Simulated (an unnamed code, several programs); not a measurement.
K₂PtH₄ (I4/mmm) from a database of computed structures, relaxed with PBE in the unnamed code (plane waves, PAW): space group I4/mmm (No. 139), tetragonal; a = 5.828 Å, c = 7.802 Å in the conventional setting, 18.93 Å³ an atom. K has 8 H at 2.87 Å; H has 1 Pt at 1.66 Å and 4 K at 2.87 Å; Pt has 4 H at 1.66 Å. The cell was then scaled with its shape and fractional coordinates held, which makes it stiffer than a relaxed compression. No spin polarisation and no zero-point or thermal motion.

```csv
V (Å³/atom),E (meV/atom)
17.795,8.51
18.363,2.05
18.931,0.00
20.067,6.76
```

**Question.** Pass a cubic E = c₀ + c₁u + c₂u² + c₃u³, with u = V − 18.789 Å³, through these points.

**Answer.** c₀ = 0.13, c₁ = -1.788, c₂ = 6.146, c₃ = -0.5389 (meV and Å³).

**Question.** Where is the minimum, and what bulk modulus follows?

**Answer.** dE/du = 0 at u = +0.148, so V₀ = 18.94 Å³. B = V₀ d²E/dV² = 18.94 × (2c₂ + 6c₃u) = 18.94 × 11.812 = 224 meV/Å³, and 1 meV/Å³ is 0.16022 GPa: 36 GPa. A third-order Birch-Murnaghan fit to all five points gives 18.94 Å³ and 36 GPa.

**Question.** Predict the energy and the pressure at the withheld volume, 19.499 Å³.

**Answer.** With u = +0.710: E ≈ 1.77 meV and P = −dE/dV ≈ -0.98 GPa. The run gives 1.75 meV and, from its stress, -0.98 GPa.

Time and hardware: 5 of the runs behind this (PBE single point; inputs of 7 atoms) took 2.6 to 2.8 s of wall time each (median 2.7 s), on 2 threads of Arm Neoverse V1. Launch command: `dft run input.yaml --threads 2 --pin off --max-ram 3686MiB --backend cpu --events-out ev --progress --plain --runs-dir out`. The hosts were shared, so the times are rough. The unnamed code was a development build.
